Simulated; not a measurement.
# BeS with Ni replacing Be: gradients before and after relaxing the atoms

Start: a supercell of BeS (zinc blende type, F-43m) built from a Materials Project structure (computed, not necessarily an observed phase), with all atoms left at the host's positions.

```cif
data_structure
_symmetry_space_group_name_H-M 'P 1'
_symmetry_Int_Tables_number 1
_cell_length_a 10.3315
_cell_length_b 10.3315
_cell_length_c 10.3315
_cell_angle_alpha 60.000
_cell_angle_beta 60.000
_cell_angle_gamma 60.000
_cell_volume 779.78
loop_
_atom_site_label
_atom_site_type_symbol
_atom_site_fract_x
_atom_site_fract_y
_atom_site_fract_z
_atom_site_occupancy
Ni1 Ni 0.00000 0.00000 0.00000 1
Be2 Be 0.00000 0.00000 0.33333 1
Be3 Be 0.00000 0.00000 0.66667 1
Be4 Be 0.00000 0.33333 0.00000 1
Be5 Be 0.00000 0.33333 0.33333 1
Be6 Be 0.00000 0.33333 0.66667 1
Be7 Be 0.00000 0.66667 0.00000 1
Be8 Be 0.00000 0.66667 0.33333 1
Be9 Be 0.00000 0.66667 0.66667 1
Be10 Be 0.33333 0.00000 0.00000 1
Be11 Be 0.33333 0.00000 0.33333 1
Be12 Be 0.33333 0.00000 0.66667 1
Be13 Be 0.33333 0.33333 0.00000 1
Be14 Be 0.33333 0.33333 0.33333 1
Be15 Be 0.33333 0.33333 0.66667 1
Be16 Be 0.33333 0.66667 0.00000 1
Be17 Be 0.33333 0.66667 0.33333 1
Be18 Be 0.33333 0.66667 0.66667 1
Be19 Be 0.66667 0.00000 0.00000 1
Be20 Be 0.66667 0.00000 0.33333 1
Be21 Be 0.66667 0.00000 0.66667 1
Be22 Be 0.66667 0.33333 0.00000 1
Be23 Be 0.66667 0.33333 0.33333 1
Be24 Be 0.66667 0.33333 0.66667 1
Be25 Be 0.66667 0.66667 0.00000 1
Be26 Be 0.66667 0.66667 0.33333 1
Be27 Be 0.66667 0.66667 0.66667 1
S28 S 0.08333 0.08333 0.08333 1
S29 S 0.08333 0.08333 0.41667 1
S30 S 0.08333 0.08333 0.75000 1
S31 S 0.08333 0.41667 0.08333 1
S32 S 0.08333 0.41667 0.41667 1
S33 S 0.08333 0.41667 0.75000 1
S34 S 0.08333 0.75000 0.08333 1
S35 S 0.08333 0.75000 0.41667 1
S36 S 0.08333 0.75000 0.75000 1
S37 S 0.41667 0.08333 0.08333 1
S38 S 0.41667 0.08333 0.41667 1
S39 S 0.41667 0.08333 0.75000 1
S40 S 0.41667 0.41667 0.08333 1
S41 S 0.41667 0.41667 0.41667 1
S42 S 0.41667 0.41667 0.75000 1
S43 S 0.41667 0.75000 0.08333 1
S44 S 0.41667 0.75000 0.41667 1
S45 S 0.41667 0.75000 0.75000 1
S46 S 0.75000 0.08333 0.08333 1
S47 S 0.75000 0.08333 0.41667 1
S48 S 0.75000 0.08333 0.75000 1
S49 S 0.75000 0.41667 0.08333 1
S50 S 0.75000 0.41667 0.41667 1
S51 S 0.75000 0.41667 0.75000 1
S52 S 0.75000 0.75000 0.08333 1
S53 S 0.75000 0.75000 0.41667 1
S54 S 0.75000 0.75000 0.75000 1
```

Atoms are numbered from 1 in the order listed; like atoms form one site, named after its first atom.

Computed with an electronic-structure code: DFT, PBE, plane waves and PAW, scalar-relativistic, collinear spin, 420 eV cutoff, Γ-centred 2×2×2 k-points, Fermi–Dirac smearing 0.01 eV. Start moments as typed (μB): 2 on each Ni, none on the rest.

The largest force at the start is 1.7 eV/Å. Relaxing the ions at fixed cell moves them by 0.108 Å at most (atom 28, S) and 0.030 Å rms.

| site | atom | moved (Å) | first shell before | first shell after | V_zz before (10²¹ V/m²) | η before |
| --- | --- | --- | --- | --- | --- | --- |
| Ni | 1 | 0.000 | 4 S at 2.11 Å | 4 S at 2.22 Å | 0.00 | – |
| Be2 | 2 | 0.016 | 4 S at 2.11 Å | 4 S at 2.09–2.11 Å | -0.018 | 0.99 |
| S28 | 28 | 0.108 | 1 Ni at 2.11 Å, 3 Be at 2.11 Å | 3 Be at 2.09 Å, 1 Ni at 2.22 Å | 0.61 | 0.00 |
| S29 | 29 | 0.003 | 4 Be at 2.11 Å | 4 Be at 2.10–2.11 Å | 0.49 | 0.13 |
| S33 | 33 | 0.001 | 4 Be at 2.11 Å | 4 Be at 2.11 Å | -0.11 | 0.01 |
| S41 | 41 | 0.001 | 4 Be at 2.11 Å | 4 Be at 2.11 Å | 0.017 | 0.00 |

Task: How do the gradients change?

Result: 

```tsv
site	atom	V_zz after	η after	change of V_zz
Ni	1	0.00	–	0.00
Be2	2	-0.040	0.10	-0.02
S28	28	0.99	0.00	+0.38
S29	29	0.057	0.62	–
S33	33	0.15	0.95	–
S41	41	0.023	0.00	+0.01
```

The largest change of V_zz along a kept axis is on S28, from 0.61 to 0.99. On S29, S33 the largest principal value lies along another axis in the second run, so the two V_zz can't be compared directly. Other sites with |V_zz| of 0.02 or less aren't listed.

The defect repeats with the cell of 54 atoms, so it feels its images: sites between two images don't show the values beside a lone defect, and zeros or small values of η there can come from the images' arrangement. The defect cell has no gap above 0.1 eV on its mesh, so the values can hang on the smearing and the k-mesh.
Before: The neighbours have not yet relaxed around the defect (largest force 1.7 eV/Å), so a real crystal will differ.
After: The relaxation keeps the site symmetry -43m of the start, so the impurity can't leave its site; a distortion that would localise the partly filled state isn't explored.

Of two timed runs behind this (inputs of 54 atoms), the shorter needed 2.7 min of wall time and the longer 5.9 min, on one thread of Arm Neoverse V1. Launch command: `dft run input.yaml --threads 1 --pin off --max-ram 3072MiB --backend cpu --events-out ev --progress --plain --runs-dir out`. The machines were shared with other jobs. The program was a development build.
